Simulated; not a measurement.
Crystal: MnCl2 (Scacchite).

```xyz
3
Lattice="1.8430 1.0641 5.8233 -1.8430 1.0641 5.8233 0.0000 -2.1281 5.8233" Properties=species:S:1:pos:R:3 pbc="T T T"
Mn    0.0000    0.0000    0.0000
Cl    0.0000    0.0000   13.1025
Cl    0.0000    0.0000    4.3675
```

Alike in all runs: program unnamed; functional PBE; potentials or basis built-in PAW; cutoff 420 eV (not typed: the program's choice for these potentials); k mesh 9 × 9 × 9; occupations fermi-dirac, width 0.05 eV.

The same cell was started in several ways:

```tsv
start	free energy over the lowest (meV/atom)	net moment (μB)	site or absolute moments (μB)	gap
no spin polarisation	923.3	-	-	none (metal or under the smearing width)
collinear spin, ferromagnetic start of up to 4 μB	0.0	5.00	Mn +4.41; Cl +0.11	1.73 eV
collinear spin, random start of up to 1.07 μB	0.0	-5.00	Mn -4.41; Cl -0.11	1.73 eV
```

Allowing spin polarisation gains 923 meV/atom. A still lower state may exist.

Caveats: odd divisions of the mesh miss points on the zone boundary, where band edges often lie, so the gap on the mesh can be too wide (some runs); a cell with one magnetic atom can't hold antiferromagnetic order, which such compounds often take (some runs); an odd number of electrons without spin polarisation forces a metal (some runs); a magnetic or distorted state may lie lower (some runs); semilocal functionals often make such compounds metallic where correlation or magnetic order opens a gap, which also shifts bond lengths (some runs).

Timing: 3 timed runs behind this (PBE single point; inputs of 3 atoms) took 4.4 to 11 s of wall time each, on 2 threads of Arm Neoverse V1. Launch command: `dft run input.yaml --threads 2 --pin off --max-ram 5632MiB --backend cpu --events-out ev --progress --plain --runs-dir out`. The hosts were shared with other jobs. The program was a development build.
